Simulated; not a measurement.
## KH: changes ranked by their effect on the pressure

```xyz
2
Lattice="0.0000 2.8500 2.8500 2.8500 0.0000 2.8500 2.8500 2.8500 0.0000" Properties=species:S:1:pos:R:3 pbc="T T T"
K     0.0000    0.0000    0.0000
H     2.8500    2.8500    2.8500
```

Atoms are numbered in the order listed.

Conventional cell: a = 5.700 Å, b = 5.700 Å, c = 5.700 Å, α = 90.00°, β = 90.00°, γ = 90.00°. K (atom 1) is surrounded by 6 H at 2.85 Å. H (atom 2) is surrounded by 6 K at 2.85 Å.

The cell is COD entry 9008653, as deposited and not checked against the literature; nothing was relaxed.

All numbers below come from an electronic-structure code, DFT, PBE, all-electron LAPW, scalar-relativistic.

Settings: a Γ-centred 7×7×7 k mesh, Fermi–Dirac smearing of 0.02 eV, basis error target 0.25 meV/atom, no spin polarisation.

In this reference run the pressure is 0.0 GPa (positive in compression). Each change below is made alone, on the same k mesh, with fractional coordinates held unless an atom is moved; x, y and z are the Cartesian axes.

(1) Order the changes by the shift of the pressure, most negative first.
A. functional r2scan
B. functional lda
C. functional pbesol
D. volume scaled by 0.975
E. no relativity

Results:

(1) B (-1.7 GPa), C (-0.7 GPa), A (-0.3 GPa), E (0.0 GPa), D (+0.4 GPa).

Run times: 6 timed runs behind this (inputs of 2 atoms) took 1.1 to 7.4 s of wall time each (median 2.6 s), on one thread of Arm Neoverse V1 or Intel Xeon 6975P-C (Granite Rapids). Launch command: `dft run input.yaml --threads 1 --pin off --max-ram 2048MiB --backend cpu --events-out ev --progress --plain --runs-dir out`. The hosts were shared, so the times are rough. The program was a development build.
